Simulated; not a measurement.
# What moves the gap on the k mesh of YN?

```xyz
2
Lattice="0.0000 2.4484 2.4484 2.4484 0.0000 2.4484 2.4484 2.4484 0.0000" Properties=species:S:1:pos:R:3 pbc="T T T"
Y     0.0000    0.0000    0.0000
N     2.4484    2.4484    2.4484
```

Atoms are numbered in the order listed.

Structure from Materials Project entry mp-2114 (possibly hypothetical), not relaxed further.

Method: DFT, r2SCAN, all-electron LAPW, scalar-relativistic.

Settings: a Γ-centred 13×13×13 k mesh, Fermi–Dirac smearing of 0.08 eV, basis error target 0.25 meV/atom, no spin polarisation.

Semilocal functionals give too small gaps.

In this reference run the gap on the k mesh is 0.61 eV. Each change below is made alone, on the same k mesh, with fractional coordinates held unless an atom is moved; x, y and z are the Cartesian axes.

Task: One change shifts the gap on the k mesh by +0.19 eV. Which?
A. volume scaled by 0.96
B. atom 1 (Y) moved by (0.0462, 0.0462, 0.0462) Å
C. volume scaled by 1.04
D. equal xy, yz and zx engineering shear strains of -4 %
E. equal xy, yz and zx engineering shear strains of +1 %

Result: B. The others give: volume scaled by 1.04, +0.06 eV; equal xy, yz and zx engineering shear strains of -4 %, -0.20 eV; volume scaled by 0.96, -0.07 eV; equal xy, yz and zx engineering shear strains of +1 %, -0.03 eV.

Time and hardware: 6 timed runs behind this (inputs of 2 atoms) took 35 to 62 s of wall time each (median 43 s), on one thread of Arm Neoverse V1 (where recorded). Some hosts were shared, and the program was a development build.
